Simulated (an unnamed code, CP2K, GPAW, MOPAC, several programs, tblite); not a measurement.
What each method gives for Cu2Se (F-43m)

A 3-atom cell of Cu2Se started from a crystallographic database, relaxed with r2SCAN in the unnamed code, was computed with several methods. It is cubic, F-43m (No. 216); conventional cell a = 5.739 Å, 15.75 Å³ an atom. Cu is surrounded by 4 Cu at 2.49 Å and 4 Se at 2.49 Å; Cu is surrounded by 4 Cu at 2.49 Å and 6 Se at 2.87 Å; Se is surrounded by 10 Cu at 2.49–2.87 Å. The values are computed, spin-unpolarised, and not measurements.

```yaml
crystal:
  lattice:
    - [0.00000, 2.86966, 2.86966]
    - [2.86966, 0.00000, 2.86966]
    - [2.86966, 2.86966, 0.00000]
  atoms:
    - { symbol: Cu, position: [0.25000, 0.25000, 0.25000] }
    - { symbol: Cu, position: [0.50000, 0.50000, 0.50000] }
    - { symbol: Se, position: [0.00000, 0.00000, 0.00000] }
```

Gaps and times are for a single point on this cell; volume and bulk modulus come from each method's own relaxation or energy curve at fixed shape. Times are rough, from shared hosts (Arm Neoverse V1), and each method has its own mesh and cell size. PM7 (MOPAC): levels, charges or heat of formation failed a check of plausibility, so no values are given. PM7 (MOPAC), GFN1-xTB (tblite), GFN2-xTB (tblite) treat a cluster of cells at its zone centre, which samples few k points: where these miss a band edge, the gap comes out too large for that reason alone. Gaps from k meshes are read at a limited set of points (mesh, symmetry points, PBE's band edges), so each method's own least gap may be somewhat smaller. xTB and the PM methods were fitted mostly to molecules, and can miss a solid's gap by electronvolts. Minimal bases can be far off for gaps. d marks a direct gap, i an indirect one (no mark: not told apart), a dash a value that wasn't computed or didn't pass its checks.

```csv
method,kind,gap (eV),own volume (Å³/atom),bulk modulus (GPa),atoms computed,processor time
light PBE (260 eV and a coarse mesh),light plane-wave,overlap 0.15,–,–,3,1.7 s
PBE/single zeta (GPAW),small basis,overlap 0.35,–,–,3,–
PBE,semilocal,overlap 0.17,16.29,88,3,5.6 s
GFN1-xTB (tblite),tight binding,0,16.67,88,96,–
GFN2-xTB (tblite),tight binding,0.31,–,–,96,–
r2SCAN,semilocal,overlap 0.16,15.75,99,3,14 s
PBE/SZV (CP2K),small basis,overlap 0.27,–,–,3,–
PBE/DZVP (CP2K),small basis,overlap 0.16,16.62,85,3,–
PM7 (MOPAC),semi-empirical,–,–,–,96,–
```

Volumes against r2SCAN's: PBE +3.4 %, GFN1-xTB (tblite) +5.8 %, PBE/DZVP (CP2K) +5.5 %.

With PBE and r2SCAN the bands overlap or touch, or nearly. Semilocal functionals can close a real gap, so this doesn't show a metal; small gaps of other methods may in turn close between the points read or with spin-orbit coupling, and the solid may be a semimetal.

The runs are scalar-relativistic, without spin-orbit coupling.
